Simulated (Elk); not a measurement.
# GeSe: band structure with TB-mBJ

The system is GeSe.

```
Se Ge
1.0
     0.00000    2.80845    2.80845
     2.80845    0.00000    2.80845
     2.80845    2.80845    0.00000
Se Ge
1 1
Cartesian
  2.8085 2.8085 2.8085
  0.0000 0.0000 0.0000
```

Measurements of this composition are mostly on another form, of space group No. 62.

```json
{
  "Program": "Elk 11.2.3 (patched build)",
  "Task": "band structure",
  "Functional": "TB-mBJ",
  "Potentials or basis": "APW+lo",
  "rgkmax": "8",
  "k mesh": "8 × 8 × 8",
  "Occupations": "fermi-dirac, width 0.05 eV",
  "Spin": "no spin polarisation",
  "Band path": "G-X-W-K-G-L-U-W-L-K",
  "tasks": "[0, 21]",
  "Muffin-tin radii": "Ge 2.4, Se 2.4 bohr",
  "gmaxvr": "14",
  "lmaxapw": "9",
  "lmaxo": "8",
  "nrmtscf": "1.5",
  "nempty": "8",
  "epsengy": "1e-05",
  "maxscl": "120",
  "mixtype": "1",
  "beta0": "0.15",
  "metagga": "yes"
}
```

* Band gap on the k mesh: 0.06 eV, direct
* Band gap along the path: 0.06 eV, direct

Levels at the corners of the path, in eV from the valence-band top:
```csv
point,band 13,band 14,band 15,band 16,band 17,band 18
Γ,-2.88,-2.88,-2.88,4.04,4.04,4.04
X,-6.79,-4.67,-4.67,2.65,5.59,5.59
W,-5.92,-5.92,-1.40,1.00,5.37,5.37
K,-6.33,-4.14,-3.36,3.28,3.48,5.13
Γ,-2.88,-2.88,-2.88,4.04,4.04,4.04
L,-2.68,-2.68,0.00,0.06,0.42,0.42
U,-6.33,-4.14,-3.36,3.28,3.48,5.13
W,-5.92,-5.92,-1.40,1.00,5.37,5.37
L,-2.68,-2.68,0.00,0.06,0.42,0.42
K,-6.33,-4.14,-3.36,3.28,3.48,5.13
```

Run time: 89 s on 2 threads of Arm Neoverse V1 (shared host), peak memory 0.16 GiB.

Caveat: this is a model potential without an energy functional, so only levels have meaning; some core charge leaks from the spheres.
